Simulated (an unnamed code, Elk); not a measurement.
## SrPb3: Fourier components of the all-electron density

```
Sr Pb
1.0
     4.95500    0.00000    0.00000
     0.00000    4.95500    0.00000
     0.00000    0.00000    5.02500
Sr Pb
1 3
Cartesian
  0.0000 0.0000 0.0000
  2.4775 2.4775 0.0000
  0.0000 2.4775 2.5125
  2.4775 0.0000 2.5125
```

Atom numbers follow the list: Sr1, Pb2, Pb3, Pb4.

The cell is COD entry 1523141, as deposited and not checked against the literature; nothing was relaxed. It is an old determination, and later ones may differ.

No spin–orbit coupling, which matters for the heavy atoms here.

Method: DFT, PBE, all-electron APW+lo, Dirac cores, scalar-relativistic bands in Elk 11.2.3 with local patches.

Settings: a Γ-centred 7×7×7 k mesh, Fermi–Dirac smearing of 0.0816 eV, R·Kmax = 8 on the mean sphere radius, lmax = 10, no spin polarisation; local orbitals for empty d or f shells were added to the species files; the unnamed code's LAPW agrees with Elk's plain run of this crystal in finding no gap (where the two part, Elk's levels and gaps are left out).

|F| is in electrons for the cell listed above (4 atoms), for atoms at rest (no thermal factor, no anomalous dispersion); h k l refer to that cell's reciprocal vectors, one member of each set of equal d and |F|.

| h k l | count | d (Å) | sin θ/λ (1/Å) | F modulus (e) |
| --- | --- | --- | --- | --- |
| 0 0 1 | 2 | 5.0250 | 0.100 | 42.93 |
| 1 0 0 | 4 | 4.9550 | 0.101 | 42.90 |
| 1 0 1 | 8 | 3.5282 | 0.142 | 41.72 |
| 1 1 0 | 4 | 3.5037 | 0.143 | 41.69 |
| 1 1 1 | 8 | 2.8741 | 0.174 | 245.87 |
| 0 0 2 | 2 | 2.5125 | 0.199 | 238.56 |
| 2 0 0 | 4 | 2.4775 | 0.202 | 237.74 |
| 0 1 -2 | 8 | 2.2409 | 0.223 | 38.56 |
| 2 0 1 | 8 | 2.2221 | 0.225 | 38.49 |
| 2 -1 0 | 8 | 2.2159 | 0.226 | 38.46 |
| 1 1 -2 | 8 | 2.0418 | 0.245 | ? |
| 2 1 1 | 16 | 2.0276 | 0.247 | 37.67 |
| 2 0 -2 | 8 | 1.7641 | 0.283 | 215.29 |
| 2 2 0 | 4 | 1.7519 | 0.285 | 214.77 |
| 0 0 3 | 2 | 1.6750 | 0.299 | 35.88 |
| 2 1 2 | 16 | 1.6619 | 0.301 | 35.82 |
| 2 -2 -1 | 8 | 1.6542 | 0.302 | 35.77 |
| 3 0 0 | 4 | 1.6517 | 0.303 | 35.73 |
| 0 1 3 | 8 | 1.5868 | 0.315 | 35.31 |
| 3 0 -1 | 8 | 1.5691 | 0.319 | 35.18 |
| 3 1 0 | 8 | 1.5669 | 0.319 | 35.17 |
| 1 -1 -3 | 8 | 1.5112 | 0.331 | 203.13 |
| 1 -3 -1 | 16 | 1.4959 | 0.334 | ? |
| 2 -2 2 | 8 | 1.4370 | 0.348 | 199.00 |
| 0 2 3 | 8 | 1.3876 | 0.360 | 33.72 |
| 0 3 -2 | 8 | 1.3802 | 0.362 | ? |
| 2 3 0 | 8 | 1.3743 | 0.364 | 33.59 |
| 2 -1 -3 | 16 | 1.3362 | 0.374 | 33.22 |
| 1 3 2 | 16 | 1.3295 | 0.376 | 33.16 |
| 3 2 1 | 16 | 1.3256 | 0.377 | 33.12 |

**Question.** Fill in the row 1 1 -2.

**Answer.** |F| = 37.73 e.

**Question.** Fill in the row 1 -3 -1.

**Answer.** |F| = 202.30 e.

**Question.** Fill in the row 0 3 -2.

**Answer.** |F| = 33.65 e.

**Question.** What is F(000)?

**Answer.** The number of electrons in the cell, 284.

Wall-clock times with 4 atoms in the input: unnamed code, 2.2 min on one thread (processor not recorded). Each time covers all that its run computed. Some hosts were shared with other jobs. The unnamed code was a development build.
